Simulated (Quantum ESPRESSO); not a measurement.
# CdAg under changes of volume

One of the cells (18.463 Å³/atom); the others are scaled copies at fixed shape and fractional positions:

```xyz
2
Lattice="3.3300 0.0000 0.0000 0.0000 3.3300 0.0000 0.0000 0.0000 3.3300" Properties=species:S:1:pos:R:3 pbc="T T T"
Cd    1.6650    1.6650    1.6650
Ag    0.0000    0.0000    0.0000
```

| Quantity | Value |
| --- | --- |
| Program | Quantum ESPRESSO 7.5 |
| Functional | PBE |
| Potentials or basis | SSSP 1.3 efficiency PBE |
| Cutoff | 816 eV |
| Density cutoff | 6531 eV |
| k mesh | 8 × 8 × 8 |
| Occupations | fermi-dirac, width 0.05 eV |
| Spin | no spin polarisation |

```tsv
volume (Å³/atom)	energy over the lowest point (meV/atom)	pressure (GPa)
17.355	68.79	11.8
17.724	44.54	9.1
18.094	26.27	6.6
18.463	?	?
18.832	4.91	2.6
19.202	0.65	0.9
19.571	0.00	-0.5
```

Task: What does the run at 18.463 Å³/atom give?

Result: Energy over the lowest point 13.26 meV/atom; pressure 4.5 GPa.

Worked out: A Birch-Murnaghan fit of order 3 (a polynomial in V^(-2/3)) to the other rows has its minimum at 19.46 Å³/atom with B0 = V·E''(V) = 75 GPa and B' = 5.7. It gives 13.27 meV/atom at 18.463 Å³/atom, against the run's 13.26, and -dE/dV = 4.6 GPa, against 4.5.

Energies are extrapolated to zero smearing.

Run times: 7 timed runs behind this (PBE single point; inputs of 2 atoms) took 22 to 25 s of wall time each (median 23 s), on one thread of Arm Neoverse V1. Launch command: `OMP_NUM_THREADS=1 pw.x -in pw.in > pw.out`. The hosts were shared with other jobs, which can slow a run.
